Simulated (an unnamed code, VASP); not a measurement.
This is a calculation of CoO for VASP 6.6.1.

File INCAR:

```
SYSTEM = CoO
PREC = Accurate
ENCUT = 520
EDIFF = 1E-6
ISMEAR = -1
SIGMA = 0.05
LREAL = .FALSE.
LASPH = .TRUE.
NELM = 150
ALGO = Normal
ISIF = 2
LWAVE = .FALSE.
LCHARG = .FALSE.
ISPIN = 2
MAGMOM = 2 0
LORBIT = 11
LMAXMIX = 4
GGA = PE
NBANDS = 18
```

KPOINTS

```
regular mesh
0
G
  11 11 11
  0 0 0
```

The input POSCAR:

```
CoO
1.0
    0.0000000000      2.1171958487      2.1171958487
    2.1171958487      0.0000000000      2.1171958487
    2.1171958487      2.1171958487      0.0000000000
Co O
1 1
Direct
    0.0000000000      0.0000000000      0.0000000000
    0.5000000000      0.5000000000      0.5000000000
```

Potentials or basis: VASP PAW PBE potentials, release 64 (Co, O).

Run with:

```bash
$ cat potpaw_PBE.64/Co/POTCAR potpaw_PBE.64/O/POTCAR > POTCAR
$ mpirun -np 1 vasp_std > vasp.out
```

Question: Translate it to the unnamed code. Potentials there: unnamed-code PAW.

Answer: As run (the cutoff follows the program's own potentials):

Contents of input.yaml:

```yaml
crystal:
  lattice:
    - [0.0, 2.1171958487, 2.1171958487]
    - [2.1171958487, 0.0, 2.1171958487]
    - [2.1171958487, 2.1171958487, 0.0]
  atoms:
    - { symbol: Co, position: [0.0, 0.0, 0.0], spin: 2.0 }
    - { symbol: O, position: [0.5, 0.5, 0.5] }
hamiltonian:
  xc: pbe
  pseudopotentials: { kind: paw }
magnetization:
  spin_polarized: true
kpoints:
  mp_grid: { grid: [11, 11, 11] }
scf:
  occupations: { method: fermi_dirac, width: 0.05 }
output:
  forces: true
  stress: true
  eigenvalues: true
```

Potentials or basis: unnamed-code PAW.

The run is started by

```console
$ dft run input.yaml --threads 1 --pin off --max-ram 3584MiB --backend cpu --events-out ev --progress --plain --runs-dir out
```

Both were run:

|  | VASP | unnamed code | unnamed code less VASP |
| --- | --- | --- | --- |
| gap on the k mesh at the Fermi level (eV) | none | none | - |
| pressure (GPa) | 1.0 | 1.5 | +0.53 |
| net moment per atom (μB) | 1.43 | 1.44 | +0.015 |
| size of the moment on the site where the two differ most (μB) | 2.52 | 2.46 | -0.063 |

Site moments also hang on the region over which each program counts them. A gap of «none» marks a metal or a gap that the smearing closes. The two sets of potentials don't hold the same shells in valence.

Caveats: a cell with one magnetic atom can't hold antiferromagnetic order, which such compounds often take; semilocal functionals often make such compounds metallic where correlation or magnetic order opens a gap, which also shifts bond lengths; the pressure holds a Pulay correction of +0.8 GPa for the finite cutoff (unnamed code).

Time and hardware:

|  | VASP | unnamed code |
| --- | --- | --- |
| wall time | not given | 3.5 s |
| run on | 1 core | 1 thread |
| processor | Intel Xeon 6975P-C (Granite Rapids) | Intel Xeon at 2.3 GHz |
| launch command | `mpirun -np 1 vasp_std > vasp.out` | `dft run input.yaml --threads 1 --pin off --max-ram 3584MiB --backend cpu --events-out ev --progress --plain --runs-dir out` |

Each run was timed once on a shared host, so it is rough. A run may also have computed things that aren't shown. The unnamed code was a development build. These times show the scale of the cost.
